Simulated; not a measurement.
# CuO (P1): notebook, part 2 of 2

Earlier steps stand in the parts before.

### Step 3. Band structure, PBE+U

The input, input.yaml:

```yaml
crystal:
  lattice:
    - [0.0, -2.11656, -2.11656]
    - [-2.11656, 0.0, -2.11656]
    - [2.11656, 2.11656, -4.23312]
  atoms:
    - { symbol: Cu, position: [0.50388754, 0.47698801, 0.4880064] }
    - { symbol: Cu, position: [0.00388754, 0.97698801, 0.9880064] }
    - { symbol: O, position: [0.74611246, 0.77301199, 0.7619936] }
    - { symbol: O, position: [0.24611246, 0.27301199, 0.2619936] }
hamiltonian:
  xc: pbe
  pseudopotentials: { kind: paw }
  hubbard: { sites: [{ species: Cu, l: d, u_eff: 5.3 }] }
kpoints:
  mp_grid: { grid: [10, 10, 6] }
  band_path:
    path:
      - [[0.0, 0.0, 0.0], [0.0, -0.5, 0.0], [0.375, -0.3125, 0.1875]]
      - [[0.3125, -0.3125, 0.5], [0.0, 0.0, 0.5], [0.0, 0.0, 0.0], [0.34375, -0.34375, 0.0]]
      - [[0.34375, -0.3125, 0.34375], [0.5, 0.0, 0.5], [0.46875, 0.0, 0.65625], [0.0, 0.0, 0.5]]
      - [[0.0, -0.5, 0.0], [0.0, -0.46875, 0.34375]]
    npoints: 14
scf:
  occupations: { method: fermi_dirac, width: 0.05 }
  n_extra_bands: 10
output:
  forces: true
  stress: true
  eigenvalues: true
  fatbands: false
```

Potentials or basis: built-in PAW.

Started as:

```console
dft run input.yaml --threads 2 --pin off --max-ram 5632MiB --backend cpu --events-out ev --progress --plain --runs-dir out
```

Log:

```text
Warning: RAYON_NUM_THREADS=2 ignored (pool sized by the plan → 2); use --threads N
Cu: projections on atomic orbitals take those of the free atom [Ne] 3s2 3p6 3d10 4s1, of charge +0.00 (hamiltonian.pseudopotentials.projection_atoms); the dataset's partial waves leave at most 2.0e-6 of an orbital's norm unspanned inside its sphere
O: projections on atomic orbitals take those of the free atom [He] 2s2 2p4, of charge +0.00 (hamiltonian.pseudopotentials.projection_atoms); the dataset's partial waves leave at most 1.9e-8 of an orbital's norm unspanned inside its sphere
scf.n_extra_bands = 10 over 25 filled bands (N_el = 50.0): the run solves 35 bands
Engine: dft, aarch64-unknown-linux-gnu
Pseudopotentials: kind: paw
Pseudopotential: Cu, paw, valence charge 19, recommended cutoff 420 eV (normal), Cu.paw
Pseudopotential: O, paw, valence charge 6, recommended cutoff 420 eV (normal), O.paw
Functional definition: PBE
  parameter kappa = 0.804
  parameter beta = 0.06672455060314922
  exchange = pbe_x(kappa = kappa, mu = beta*pi^2/3)
  correlation = pbe_c(beta = beta)
Crystal: 4 atoms, lattice volume = 37.927 Å³
Basis set: ecut = 420 eV, 707 PW (Γ), exchange–correlation on 48×48×72 points (8 copies of the dense FFT grid, shifted against one another)
Bands: 35, of which v1, the nominal top of the filled ones, is band 25 counted from 1 (24 counted from 0)
Symmetry: 2 space group operations
Space group: P1 (ITA 1), of the structure as read, at distance tolerance 3.4e-5 Å
k-points: 304 of 600 (time reversal used)
Non-local potential: Cu, projectors of the file, l = 0: 3, l = 1: 2, l = 2: 3, l = 3: 1
Non-local potential: O, projectors of the file, l = 0: 2, l = 1: 2, l = 2: 1
PAW form: soft (Blöchl's): semilocal exchange-correlation on the pseudo side does not see the compensation charge
PAW one-centre angular grid: Cu, 590 points (default); XC on 64 Gauss nodes
PAW one-centre angular grid: O, 110 points (default); XC on 64 Gauss nodes
Initial density: superposition of atomic densities (chi_scale 0.1, normalization cell, long waves of neutral atoms under a Hubbard term (reshape's long-wave potential 0.00 eV rms, cloud 1.98 Å wide))
Initial wavefunctions: pseudopotential atomic-orbital guess
Functional: x = pbe(κ = 0.804, μ = 0.2195149727645171), c = pbe(β = 0.06672455060314922)
SCF iter   1: F=—  HF=-14379.463132 eV  |F-HF|=—  |Δ(HF+E_count)|=         —  Δρ=1.03e-1  dr2=2.93e0  ethr=3.10e-3  ⟨swp⟩=4.7  Hψ=37417  notcnv=0  defer=135
preconditioner: auto → Kerker (q_TF=auto, 2.857 Å⁻¹)  [metal: Δε(μ)=0.007 eV  Ē_g=17.178 eV  σ=0.050 eV  W_gap=0.03  n_scr=16 (ndim 8)  ℏωp=35.2 eV  f_vac=0.000  D(μ)=2.46/eV (n_scr^D=28)]
SCF iter   2: F=—  HF=-14379.267438 eV  |F-HF|=—  |Δ(HF+E_count)|=   1.96e-1  Δρ=6.86e-2  dr2=8.81e-1  ethr=3.10e-3  ⟨swp⟩=2.6  Hψ=21318  notcnv=0  defer=674
SCF iter   3: F=—  HF=-14379.122673 eV  |F-HF|=—  |Δ(HF+E_count)|=   1.45e-1  Δρ=1.75e-2  dr2=2.75e-2  ethr=1.76e-3  ⟨swp⟩=2.0  Hψ=19116  notcnv=0  defer=675
SCF iter   4: F=—  HF=-14379.276650 eV  |F-HF|=—  |Δ(HF+E_count)|=   1.54e-1  Δρ=2.08e-2  dr2=1.02e-1  ethr=5.50e-5  ⟨swp⟩=2.0  Hψ=17720  notcnv=0  defer=675
SCF iter   5: F=—  HF=-14379.268950 eV  |F-HF|=—  |Δ(HF+E_count)|=   7.70e-3  Δρ=2.29e-3  dr2=1.56e-3  ethr=5.50e-5  ⟨swp⟩=2.0  Hψ=19913  notcnv=0  defer=665
SCF iter   6: F=—  HF=-14379.269279 eV  |F-HF|=—  |Δ(HF+E_count)|=   3.29e-4  Δρ=9.56e-4  dr2=1.43e-4  ethr=3.12e-6  ⟨swp⟩=2.0  Hψ=14736  notcnv=0  defer=665
SCF iter   7: F=—  HF=-14379.269454 eV  |F-HF|=—  |Δ(HF+E_count)|=   1.75e-4  Δρ=1.97e-4  dr2=9.06e-6  ethr=2.87e-7  ⟨swp⟩=2.0  Hψ=14526  notcnv=0  defer=665
SCF iter   8: F=—  HF=-14379.269460 eV  |F-HF|=—  |Δ(HF+E_count)|=   5.58e-6  Δρ=3.91e-5  dr2=5.09e-7  ethr=1.81e-8  ⟨swp⟩=2.5  Hψ=15426  notcnv=0  defer=665
SCF iter   9: F=-14379.269460 eV  HF=-14379.269460 eV  |F-HF|=2.39e-8  |Δ(HF+E_count)|=   3.80e-7  Δρ=1.35e-5  dr2=6.43e-8  ethr=2.00e-10  ⟨swp⟩=8.2  Hψ=49741  notcnv=0
SCF 1 converged in 9 iterations: F = -14379.269460 eV  dr2 = 6.43e-8
NSCF: frozen V_eff on 130 k-points
SCF converged after 9 iterations
Free energy (F): -14379.269460 eV
Harris-Foulkes:  -14379.269460 eV  (|F-HF|=2.39e-8)
Internal energy: -14379.247491 eV  (E = F + TS)
E sigma→0 (E₀):  -14379.258476 eV
Entropy (-TS):   -0.021969 eV (-5.492 meV/atom)
Fermi energy:    12.339529 eV
--- Per-component energies (eV) ---
  E_band       = -817.307454
  E_kinetic    = 944.291417
  E_local      = -9248.015224  (includes V_loc(G=0)·N_el)
  E_nonlocal   = 898.079458
  E_hartree    = 4024.759651
  E_xc         = -322.433774
  E_vxc        = -413.917747  (∫ρ·V_xc dr)
  E_hubbard    = 2.096909  (on-site DFT+U / exact-exchange correction)
  E_vhub       = -46.474649  (the Hubbard potential's part of the band-sum identity)
  E_paw        = -3655.800800  (= ΣΔE_a)
  E_vpaw       = -1000.770374  (= ΣTr[D̂ρ^β])
  E_aug_tail   = 0.005160  (compensation charges beyond the density's cutoff)
  E_ewald      = -7022.230289
  E_smearing   = -0.021969  (= −TS)
  E_closure    = 0.000000  (closes the sum)
  Σ components = -14379.269460   (vs F -14379.269460, Δ=0.00e0)
--- Forces (eV/Å), atoms counted from 1 ---
  atom   1  Cu    -0.25589219     0.36553729    -1.27379273
  atom   2  Cu    -0.25589219     0.36553729    -1.27379273
  atom   3  O      0.25588968    -0.36553378     1.27379070
  atom   4  O      0.25588968    -0.36553378     1.27379070
  max |Σ_I F_I| component: 7.02e-6 eV/Å
--- Stress (GPa, compression-positive) ---
        5.581309       0.256188      -0.770751
        0.256188       6.368160       1.163965
       -0.770751       1.163965      13.246181
  P = ⅓ Tr σ = 8.3985 GPa (83.985 kbar)
--- Band table (eV; the first three rows and the last of 304) ---
  k-point 0: bands = ["-98.3027", "-98.3015", "-55.7506", "-55.7429", "-55.6933", "-55.6823", "-55.6801", "-55.6773", "-6.7276", "-5.5078", "4.9890", "7.0497", "7.1870", "8.3041", "8.3405", "8.5791", "8.7154", "9.2989", "9.3182", "9.3432", "10.1725", "10.8138", "10.8691", "11.2341", "12.9297", "13.0852", "14.5027", "19.0259", "22.5024", "27.0634", "27.2630", "30.9189", "31.5896", "31.6613", "32.1445"]
  k-point 1: bands = ["-98.3024", "-98.3015", "-55.7500", "-55.7434", "-55.6926", "-55.6831", "-55.6799", "-55.6775", "-6.6567", "-5.6035", "5.2060", "7.1288", "7.2714", "8.0538", "8.3273", "8.5283", "8.7175", "9.1791", "9.2522", "9.3000", "10.1049", "10.4432", "11.1381", "11.4274", "12.8513", "12.9878", "15.0074", "18.8194", "22.8074", "27.3169", "27.5059", "29.2983", "31.1630", "31.4837", "32.8780"]
  k-point 2: bands = ["-98.3019", "-98.3014", "-55.7485", "-55.7447", "-55.6907", "-55.6852", "-55.6795", "-55.6781", "-6.4566", "-5.8522", "5.8055", "7.3586", "7.4505", "7.5191", "8.1026", "8.2984", "8.8078", "9.0340", "9.1272", "9.1891", "9.9536", "9.9589", "11.6539", "11.8546", "12.6010", "12.7176", "16.0764", "18.1942", "23.7285", "27.1229", "28.0417", "28.2135", "30.3548", "30.5607", "32.7105"]
  k-point 303: bands = ["-98.3010", "-98.3010", "-55.7547", "-55.7547", "-55.6914", "-55.6914", "-55.6819", "-55.6819", "-5.5472", "-5.5472", "6.0229", "6.0229", "7.1151", "7.1151", "7.7950", "7.7950", "9.0276", "9.0276", "9.4065", "9.4065", "9.9352", "9.9352", "11.4559", "11.4559", "11.8277", "11.8277", "20.2583", "20.2583", "22.8142", "22.8142", "24.8159", "24.8159", "28.3638", "28.3638", "31.8768"]
Occupation matrices written to <dir>
```

It took 30 s on 2 threads of Arm Neoverse V2, shared host; peak memory 0.71 GiB.

What came out:

```yaml
Free_energy: -14379.2695 eV
Pressure: 8.4 GPa
Largest_force: 1.350 eV/Å
Band_gap_on_the_k_mesh: none (metal or under the smearing width)
```

Forces on the atoms (eV/Å):
```
Cu  -0.256  0.366 -1.274
Cu  -0.256  0.366 -1.274
O    0.256 -0.366  1.274
O    0.256 -0.366  1.274
```

Levels at the corners of the path, in eV from the Fermi level:
| point | band 21 | band 22 | band 23 | band 24 | band 25 | band 26 | band 27 | band 28 | band 29 | band 30 |
| --- | --- | --- | --- | --- | --- | --- | --- | --- | --- | --- |
| Γ | -2.17 | -1.53 | -1.47 | -1.11 | 0.59 | 0.75 | 2.16 | 6.69 | 10.16 | 14.72 |
| L | -2.31 | -2.31 | -0.76 | -0.76 | -0.34 | -0.34 | 7.96 | 7.96 | 10.29 | 10.29 |
| B1 | -2.51 | -2.32 | -1.30 | -1.26 | -0.25 | -0.12 | 8.70 | 8.81 | 9.95 | 9.96 |
| B | -2.34 | -2.28 | -1.36 | -1.25 | -0.13 | -0.11 | 8.74 | 8.75 | 9.99 | 9.99 |
| Z | -2.50 | -2.50 | -0.16 | -0.16 | -0.02 | -0.02 | 4.88 | 4.88 | 12.87 | 12.87 |
| Γ | -2.17 | -1.53 | -1.47 | -1.11 | 0.59 | 0.75 | 2.16 | 6.69 | 10.16 | 14.72 |
| X | -2.47 | -2.31 | -1.52 | -1.15 | -0.22 | -0.10 | 8.76 | 8.96 | 9.72 | 10.24 |
| Q | -2.43 | -2.22 | -1.53 | -1.22 | -0.18 | -0.08 | 8.66 | 9.15 | 9.63 | 10.30 |
| F | -2.63 | -2.20 | -2.08 | -1.91 | 0.54 | 0.64 | 6.47 | 6.72 | 10.17 | 11.30 |
| P1 | -2.51 | -2.23 | -1.94 | -1.59 | 0.24 | 0.50 | 6.70 | 7.21 | 10.02 | 11.26 |
| Z | -2.50 | -2.50 | -0.16 | -0.16 | -0.02 | -0.02 | 4.88 | 4.88 | 12.87 | 12.87 |
| L | -2.31 | -2.31 | -0.76 | -0.76 | -0.34 | -0.34 | 7.96 | 7.96 | 10.29 | 10.29 |
| P | -2.45 | -2.15 | -1.85 | -1.65 | 0.39 | 0.69 | 6.71 | 7.12 | 10.02 | 11.23 |

Eigenvalues of the final occupation matrices:
| site | spin | trace | eigenvalues |
| --- | --- | --- | --- |
| site 1 | 1 | 4.78 | 0.89 0.90 1.00 1.00 1.00 |
| site 2 | 1 | 4.78 | 0.89 0.90 1.00 1.00 1.00 |

Caveat: the pressure holds a Pulay correction of +0.8 GPa for the finite cutoff; the run has no spin polarisation; U without spin polarisation on a metal has little footing; forces of over 1 eV/Å show positions far from the minimum, so gaps and moduli don't describe the material at rest.

### Step 4. Band structure, PBEsol+U

input.yaml, as its differences from that of step 3:

```diff
@@ -11,5 +11,5 @@
 hamiltonian:
-  xc: pbe
+  xc: pbesol
   pseudopotentials: { kind: paw }
-  hubbard: { sites: [{ species: Cu, l: d, u_eff: 5.3 }] }
+  hubbard: { sites: [{ species: Cu, l: d, u_eff: 4.5 }] }
 kpoints:
@@ -31 +31,5 @@
   fatbands: false
+  write_density: true
+  write_potential: true
+  elf: true
+  volumetric_format: npy
```

Started as:

```console
dft run input.yaml --threads 2 --pin off --max-ram 5632MiB --backend cpu --events-out ev --progress --plain --runs-dir out
```

Run time: 33 s. Hardware: 2 threads of Arm Neoverse V2, shared host; peak memory 0.71 GiB.

It converged, with:

```
Free energy            : -14293.6901 eV
Pressure               : -1.4 GPa
Largest force          : 1.247 eV/Å
Band gap on the k mesh : none (metal or under the smearing width)
```

Forces on the atoms (eV/Å):
```
Cu  -0.234  0.333 -1.179
Cu  -0.234  0.333 -1.179
O    0.234 -0.333  1.179
O    0.234 -0.333  1.179
```

Stress tensor (GPa, compression positive):
```
-4.07  0.22 -0.68
 0.22 -3.32  1.03
-0.68  1.03  3.30
```

Levels at the corners of the path, in eV from the Fermi level:
| point | band 22 | band 23 | band 24 | band 25 | band 26 | band 27 | band 28 | band 29 |
| --- | --- | --- | --- | --- | --- | --- | --- | --- |
| Γ | -1.57 | -1.51 | -1.13 | 0.59 | 0.75 | 1.96 | 6.41 | 9.98 |
| L | -2.20 | -0.74 | -0.74 | -0.34 | -0.34 | 7.74 | 7.74 | 10.05 |
| B1 | -2.22 | -1.27 | -1.22 | -0.25 | -0.12 | 8.48 | 8.58 | 9.71 |
| B | -2.18 | -1.32 | -1.22 | -0.13 | -0.11 | 8.51 | 8.52 | 9.75 |
| Z | -2.44 | -0.16 | -0.16 | -0.02 | -0.02 | 4.69 | 4.69 | 12.59 |
| Γ | -1.57 | -1.51 | -1.13 | 0.59 | 0.75 | 1.96 | 6.41 | 9.98 |
| X | -2.21 | -1.47 | -1.12 | -0.21 | -0.10 | 8.53 | 8.74 | 9.47 |
| Q | -2.12 | -1.49 | -1.19 | -0.18 | -0.08 | 8.43 | 8.94 | 9.38 |
| F | -2.10 | -2.02 | -1.85 | 0.53 | 0.64 | 6.22 | 6.45 | 9.99 |
| P1 | -2.12 | -1.88 | -1.56 | 0.24 | 0.50 | 6.45 | 6.94 | 9.84 |
| Z | -2.44 | -0.16 | -0.16 | -0.02 | -0.02 | 4.69 | 4.69 | 12.59 |
| L | -2.20 | -0.74 | -0.74 | -0.34 | -0.34 | 7.74 | 7.74 | 10.05 |
| P | -2.04 | -1.80 | -1.61 | 0.39 | 0.69 | 6.46 | 6.85 | 9.84 |

Eigenvalues of the final occupation matrices:
| site | spin | trace | eigenvalues |
| --- | --- | --- | --- |
| site 1 | 1 | 4.77 | 0.88 0.90 1.00 1.00 1.00 |
| site 2 | 1 | 4.77 | 0.88 0.90 1.00 1.00 1.00 |

Caveat: the pressure holds a Pulay correction of +0.8 GPa for the finite cutoff; the run has no spin polarisation; U without spin polarisation on a metal has little footing; the PAW data sets come from PBE, with cores solved anew for the run's functional, which leaves a small shift of forces and pressure; forces of over 1 eV/Å show positions far from the minimum, so gaps and moduli don't describe the material at rest.

### Step 5. The runs side by side

```csv
level,U,hubbard projectors,double counting,gap on the mesh (eV),pressure (GPa),largest force (eV/Å)
PBE,-,-,-,none,5.6,1.20
PBE+U,Cu d U = 5.3 eV,ortho-atomic (the default),fll (the default),none,8.4,1.35
PBEsol+U,Cu d U = 4.5 eV,ortho-atomic (the default),fll (the default),none,-1.4,1.25
```

Alike in all rows: task band structure; potentials or basis built-in PAW; no spin polarisation; cell as given; k mesh 10 × 10 × 6; cutoff (eV) 420; smearing fermi-dirac 0.05 eV.

Every run on the cell as given and a fine mesh finds a metal. The pressure there spans -1.4 GPa (PBEsol+U) to 8.4 GPa (PBE+U); a positive pressure means that this level wants a larger cell, a negative one a smaller.

Caveats: the run has no spin polarisation; forces of over 1 eV/Å show positions far from the minimum, so gaps and moduli don't describe the material at rest; U without spin polarisation on a metal has little footing (some runs); semilocal functionals often make such compounds metallic where correlation or magnetic order opens a gap, which also shifts bond lengths (some runs); the PAW data sets come from PBE, with cores solved anew for the run's functional, which leaves a small shift of forces and pressure (some runs).

Total energies depend on the potentials used, so only differences within one code and one set of settings carry meaning.
